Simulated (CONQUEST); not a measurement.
HgS:

```
CELL_PARAMETERS angstrom
4.13778 0.00000 0.00000
0.00000 4.13778 0.00000
0.00000 0.00000 5.85170
ATOMIC_POSITIONS crystal
Hg 0.00000 0.00000 0.00000
Hg 0.50000 0.50000 0.50000
S 0.00000 0.50000 0.25000
S 0.50000 0.00000 0.75000
```

Measurements of this composition are mostly on another form, of space group No. 152.

- Program: CONQUEST 1.3
- Task: single point
- Functional: PBE
- Potentials or basis: PseudoDojo NC PBE, SZ, grid cutoff 120 Ha
- k mesh: 7 × 7 × 5
- Occupations: fermi-dirac, width 0.05 eV
- Spin: no spin polarisation

On this cell: pressure 17.0 GPa; largest force zero by symmetry; band gap on the k mesh none (metal or under the smearing width).

The same run follows on a disturbed copy (atoms moved at random, drawn with an rms of 0.05 Å):

```xyz
4
Lattice="4.1378 0.0000 0.0000 0.0000 4.1378 0.0000 0.0000 0.0000 5.8517" Properties=species:S:1:pos:R:3 pbc="T T T"
Hg    2.0432    2.0817    2.9402
Hg    4.1121    0.0128    0.0143
S     0.0253    2.0659    1.4381
S     2.0942    4.1348    4.3639
```

**Question.** What changes?

**Answer.** The energy (extrapolated to zero smearing) moves by +6.1 meV/atom; pressure 17.1 GPa; largest force 0.353 eV/Å; band gap on the k mesh none (metal or under the smearing width).

Forces in eV/Å, atoms in the order of the input:
```
Hg   0.260 -0.110 -0.210
Hg   0.260 -0.110 -0.210
S   -0.259  0.115  0.211
S   -0.259  0.115  0.211
```

Caveats: the atomic basis is small; the basis of atomic orbitals isn't converged, which shifts pressures, moduli and gaps; the box holds several primitive cells, so bands are folded and the points are those of the box's own zone (some runs); so large a pressure means that the cell lies far from this level's equilibrium, or that cutoff or potentials fall short (some runs).

Run times: of two timed runs behind this (PBE single point), the shorter took 7 s of wall time and the longer 7.5 s, on one thread of Intel Xeon 6975P-C (Granite Rapids). Launch command: `Conquest`. The hosts were shared, so the times are rough.
